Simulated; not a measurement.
# TaC under changes of volume

One of the cells (10.985 Å³/atom); the others are scaled copies at fixed shape and fractional positions:

```
CELL_PARAMETERS angstrom
0.00000 2.22300 2.22300
2.22300 0.00000 2.22300
2.22300 2.22300 0.00000
ATOMIC_POSITIONS crystal
Ta 0.00000 0.00000 0.00000
C 0.50000 0.50000 0.50000
```

```yaml
Program: an electronic-structure code
Functional: PBEsol0
Potentials_or_basis: built-in PAW
Cutoff: "420 eV (not typed: the program's choice for these potentials)"
k_mesh: 5 × 5 × 5
Occupations: fermi-dirac, width 0.05 eV
Spin: no spin polarisation
```

| volume (Å³/atom) | energy over the lowest point (meV/atom) | pressure (GPa) |
| --- | --- | --- |
| 10.326 | 28.50 | 19.3 |
| 10.546 | 8.37 | 10.3 |
| 10.766 | 0.00 | 2.2 |
| 10.985 | 1.90 | -5.1 |
| 11.205 | 13.50 | -11.6 |
| 11.425 | ? | ? |
| 11.645 | 61.22 | -22.8 |

Task: What does the run at 11.425 Å³/atom give?

Result: Energy over the lowest point 33.48 meV/atom; pressure -17.5 GPa.

Worked out: A Birch-Murnaghan fit of order 3 (a polynomial in V^(-2/3)) to the other rows has its minimum at 10.83 Å³/atom with B0 = V·E''(V) = 365 GPa and B' = 4.1. It gives 33.49 meV/atom at 11.425 Å³/atom, against the run's 33.48, and -dE/dV = -17.5 GPa, against -17.5.

Energies are extrapolated to zero smearing.

Caveats: all runs use coarse meshes; the PAW data sets come from PBE, with cores solved anew for the run's functional, which leaves a small shift of forces and pressure; the thresholds are loose for stress.

Run times: 7 timed runs behind this (PBEsol0 single point; inputs of 2 atoms) took 5 to 6.1 s of wall time each (median 5.9 s), on 2 threads of Arm Neoverse V2. Launch command: `dft run input.yaml --threads 2 --pin off --max-ram 5632MiB --backend cpu --events-out ev --progress --plain --runs-dir out`. The hosts were shared, so the times are rough. The program was a development build.
